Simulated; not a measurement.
YbAl3, 4 atoms in the cell. It takes space group Pm-3m (No. 221, cubic). The conventional cell has a = 4.292 Å, b = 4.292 Å, c = 4.292 Å, α = 90.00°, β = 90.00°, γ = 90.00°. Yb (site symmetry m-3m) has 12 Al at 3.03 Å as nearest neighbours. Al (site symmetry 4/mmm) has 4 Yb at 3.03 Å and 8 Al at 3.03 Å as nearest neighbours. The cell comes from a database or a generator and needn't be the stable form of this composition.

| Item | Value |
| --- | --- |
| Program | unnamed code |
| Task | relaxation of cell and atoms |
| Functional | BLYP |
| Dispersion | D4 |
| Potentials or basis | built-in PAW |
| Cutoff | 420 eV (not typed: the program's choice for these potentials) |
| k mesh | 6 × 6 × 6 |
| Occupations | fermi-dirac, width 0.05 eV |
| Spin | collinear spin, ferromagnetic start |
| Starting moments | [1.0, 0.0, 0.0, 0.0] μB |

Potentials or basis: built-in PAW.

Run with:

```bash
$ dft run input.yaml --threads 2 --pin off --max-ram 5632MiB --backend cpu --events-out ev --progress --plain --runs-dir out
```

Hardware: 2 threads of Intel(R) Xeon(R) Platinum 8488C (Sapphire Rapids), on a shared host.

Q: Estimate the wall time of this run.

A: Run time: 9.8 s on 2 threads of Intel(R) Xeon(R) Platinum 8488C (Sapphire Rapids), on a shared host, peak memory 0.53 GiB. Counts: scf iterations 45, plane waves 1365, k points 20, bands 21, ion steps 5.
